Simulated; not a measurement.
Crystal: CdSnAs2.

```
Sn Cd As
1.0
    -3.07305    3.07305    6.02116
     3.07305   -3.07305    6.02116
     3.07305    3.07305   -6.02116
Sn Cd As
2 2 4
Cartesian
  0.0000 0.0000 6.0212
  3.0730 0.0000 3.0106
  0.0000 3.0730 3.0106
  0.0000 0.0000 0.0000
  -1.5080 1.5365 7.5265
  1.5365 1.5650 -1.5053
  4.5810 1.5365 1.5053
  1.5365 1.5080 4.5159
```

The cell is a database's computed one.

Base run:

| Property | Result |
| --- | --- |
| Program | unnamed code |
| Functional | PBEsol |
| Potentials or basis | all-electron LAPW, scalar-relativistic |
| Cutoff | 257 eV (chosen from the basis error) |
| Basis error allowed | 0.002 eV/atom |
| k mesh | 6 × 6 × 6 |
| Occupations | fermi-dirac, width 0.05 eV |
| Spin | no spin polarisation |

Its results: band gap on the k mesh 0.12 eV, direct; pressure -0.8 GPa; largest force 0.151 eV/Å.

The run is repeated on the same cell with these changes: functional from PBEsol to LDA. What comes out?

Band gap on the k mesh 0.12 eV, direct; pressure -2.5 GPa; largest force 0.186 eV/Å.

LDA binds more tightly than PBEsol, so the same cell stands under less pressure.

Caveats: spin-orbit coupling is left out, which moves the levels of the heavy elements.

A k mesh can miss the band edges.

Wall times with 8 atoms in the input: PBEsol band structure, 3.4 min; LDA band structure, 3.5 min. They ran on 4 threads of Arm Neoverse V1. Launch command: `dft run input.yaml --threads 4 --pin off --max-ram 12288MiB --backend cpu --events-out ev --progress --plain --runs-dir out`. Each time covers all that its run computed. The hosts were shared, and the program was a development build.
